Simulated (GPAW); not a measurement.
Wanted: an ASE script for a GPAW 26.7.0 run.

* Task: relaxation of cell and atoms
* Functional: PBEsol
* Potentials or basis: PAW data sets generated in the run's folder for this functional
* Cutoff: 600 eV
* Basis: pw
* k mesh: 6 × 6 × 6
* Occupations: fermi-dirac, width 0.05 eV
* Spin: no spin polarisation
* Maxiter: 150
* Optimizer: BFGS
* Fmax: 0.02 eV/Å
* Max steps: 60
* Convergence: density=1e-05 forces=0.0001

Nb3Ru:

```xyz
4
Lattice="0.0000 3.2319 3.2319 3.2319 0.0000 3.2319 3.2319 3.2319 0.0000" Properties=species:S:1:pos:R:3 pbc="T T T"
Ru    0.0000    0.0000    0.0000
Nb    3.2319    3.2319    3.2319
Nb    4.8478    4.8478    4.8478
Nb    1.6159    1.6159    1.6159
```

The cell comes from a database or a generator and needn't be the stable form of this composition.

These files were run (other wordings do the same):

run.py

```python
from ase import Atoms
from ase.filters import FrechetCellFilter
from ase.io import write
from ase.optimize import BFGS
from gpaw import GPAW, PW, setup_paths

setup_paths.insert(0, '.')

atoms = Atoms(['Ru', 'Nb', 'Nb', 'Nb'],
              cell=[[0.0, 3.23185431, 3.23185431],
                    [3.23185431, 0.0, 3.23185431],
                    [3.23185431, 3.23185431, 0.0]],
              scaled_positions=[[0.0, 0.0, 0.0],
                                [0.5, 0.5, 0.5],
                                [0.75, 0.75, 0.75],
                                [0.25, 0.25, 0.25]],
              pbc=True)

calc = GPAW(mode=PW(600),
            xc='PBEsol',
            kpts={'size': (6, 6, 6), 'gamma': True},
            occupations={'name': 'fermi-dirac', 'width': 0.05},
            nbands=49,
            convergence={'density': 1e-05, 'forces': 0.0001},
            maxiter=150,
            txt='gpaw.txt')
atoms.calc = calc
opt = BFGS(FrechetCellFilter(atoms), trajectory='relax.traj', logfile='-')
done = opt.run(fmax=0.02, steps=60)
calc.write('gs.gpw')
write('result.traj', atoms)
print('Converged:', done)
print('Cell:', atoms.cell.cellpar().round(4))
print('Volume:', round(atoms.get_volume(), 4))
print(atoms.get_scaled_positions().round(5))
```

Potentials or basis: PAW data sets generated in the run's folder for this functional, pw.

Run with:

```bash
$ gpaw-setup -f PBEsol Nb Ru
$ OMP_NUM_THREADS=1 python run.py
```

Results of the run:

```json
{
  "Relaxed volume": "16.19 Å³/atom",
  "Relaxed cell": "a = 4.508 Å, b = 4.508 Å, c = 4.508 Å, α = 60.00°, β = 60.00°, γ = 60.00°",
  "Space group after relaxing (to 0.05 Å)": "Fm-3m (No. 225)",
  "Energy gained by relaxing": "18.4 meV/atom",
  "Ionic steps": "4",
  "Pressure after relaxing": "0.0 GPa",
  "Band gap on the k mesh": "none (metal or under the smearing width)"
}
```

Caveat: the real-space grid changes only in steps as the cell moves.

Wall time 80 s on 1 thread of AMD EPYC 9R45 96-Core Processor (Zen 5), with other jobs on the host, peak memory 0.25 GiB.
